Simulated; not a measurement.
# AlGaAs₂: random displacements

Theory: DFT r2SCAN, scalar-relativistic, plane waves, PAW. Settings: plane waves to 500 eV, k-mesh 12×12×12 (Γ-centred), Gaussian smearing 0.05 eV. No spin polarisation. Energies are free energies at this smearing, counted from the undisturbed cell; pressure is positive in compression.

The starting cell (as given, not relaxed at this level, and it needn't be the usual structure):

```
Al Ga As
1.0
     2.00566    1.15797    6.54588
    -2.00566    1.15797    6.54588
     0.00000   -2.31594    6.54588
Al Ga As
1 1 2
Direct
  0.99976 0.99976 0.99976
  0.50013 0.50013 0.50013
  0.12484 0.12484 0.12484
  0.62527 0.62527 0.62527
```

The atoms are displaced (Å, in the unstrained cell):

```
atom ux uy uz
 Al1  -0.057  -0.444   0.041
 Ga2   0.153   0.226   0.161
 As3  -0.246   0.142  -0.109
 As4   0.150   0.076  -0.094
```

Strain (Voigt, engineering shear): (-0.0136, 0.0190, 0.0067, 0.0114, 0.0049, -0.0133).

What are the energy change, the stress and the forces?

ΔE = 573.6 meV/atom; stress (xx, yy, zz, yz, xz, xy; compression positive) (1.34, 8.73, 10.60, 3.71, -5.02, 2.04) GPa; gap on the mesh 0.23 eV.
```csv
atom,Fx (eV/Å),Fy,Fz
Al1,-0.26,5.60,1.58
Ga2,-2.64,-1.20,-2.02
As3,2.82,1.17,-0.04
As4,0.07,-5.57,0.47
```

Cost: 1 run of about 12 core-minutes, on Intel Xeon Processor @ 2.50GHz (Skylake/Cascade Lake) (shared hosts).